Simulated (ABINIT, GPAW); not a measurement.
This is a calculation of TaRu for ABINIT 10.8.3 (patched build). The cell comes from a database or a generator and needn't be the stable form of this composition.

The input run.abi:

```
# Pseudopotentials
pp_dirpath "./"
pseudos "Ta.upf, Ru.upf"

# Structure
acell 3*1.0
rprim
     3.1258375567    -4.4250072599     0.0000000000
     3.1258375567     4.4250072599     0.0000000000
     0.0000000000     0.0000000000     7.8658394848
ntypat 2
znucl 73 44
natom 2
typat 1 2
xcart
     1.6541220000     0.0000000000     2.0812115000
     0.0000000000     0.0000000000     0.0000000000 Angstrom
chkprim 0
chksymtnons 0
tolsym 1.0e-6

# Plane-wave basis
ecut 42.0

# k points
kptopt 1
ngkpt 10 10 7
nshiftk 1
shiftk 0.0 0.0 0.0

# Exchange and correlation
ixc -116133

# Bands and occupations
nband 19
occopt 3
tsmear 0.05 eV

# SCF cycle
nstep 100
tolvrs 1.0e-10

# Output
iomode 3
prtwf 0
prtden 0
prteig 0
prtebands 0
enunit 2
```

Potentials or basis: PseudoDojo NC SR PBEsol v0.4.1 standard.

Command:

```console
$ abinit run.abi > log 2>&1
```

Problem. What does the same run look like in GPAW 26.7.0 (ASE script)? Potentials or basis there: PAW data sets generated for this functional, cutoff 600 eV.

Solution. As run (cutoffs and basis follow the program's own potentials, and thresholds, step limits or extra output files can differ):

run.py

```python
from ase import Atoms
from ase.dft.bandgap import bandgap
from ase.io import write
from ase.units import Bohr, GPa
from gpaw import GPAW, PW, setup_paths
from gpaw.elf import elf_from_dft_calculation

setup_paths.insert(0, '.')

atoms = Atoms(['Ta', 'Ru'],
              cell=[[1.654122, -2.341613, 0.0],
                    [1.654122, 2.341613, 0.0],
                    [0.0, 0.0, 4.162423]],
              scaled_positions=[[0.5, 0.5, 0.5],
                                [0.0, 0.0, 0.0]],
              pbc=True)

calc = GPAW(mode=PW(600),
            xc='PBEsol',
            kpts={'size': (10, 10, 7), 'gamma': True},
            occupations={'name': 'fermi-dirac', 'width': 0.05},
            nbands=28,
            convergence={'density': 1e-05, 'energy': 1e-05},
            maxiter=150,
            txt='gpaw.txt')
atoms.calc = calc
energy = atoms.get_potential_energy()
forces = atoms.get_forces()
stress = atoms.get_stress()
calc.write('gs.gpw')
write('result.traj', atoms)
print(f'Energy: {energy:.6f} eV')
print('Forces (eV/A):')
print(forces.round(4))
print('Stress (GPa):', (stress / GPa).round(3))
print('Fermi level:', round(calc.get_fermi_level(), 4), 'eV')
print(f'Gap: {bandgap(calc)[0]:.4f} eV, direct: {bandgap(calc, direct=True)[0]:.4f} eV')

# fields on the real-space grid
write('density.cube', atoms, data=calc.get_pseudo_density() * Bohr**3)
write('potential.cube', atoms, data=calc.get_electrostatic_potential())
write('elf.cube', atoms, data=elf_from_dft_calculation(calc).data)
```

Potentials or basis: PAW data sets generated in the run's folder for this functional, pw.

Run with:

```console
$ gpaw-setup -f PBEsol Ru Ta
$ OMP_NUM_THREADS=1 python run.py
```

Both were run:

|  | ABINIT | GPAW |
| --- | --- | --- |
| Pressure | -8.6 GPa | -8.6 GPa |

Pressure is positive in compression.

Wall time with 2 atoms in the input: PBEsol single point in GPAW, 96 s on one thread of Arm Neoverse V1. The hosts were shared with other jobs.
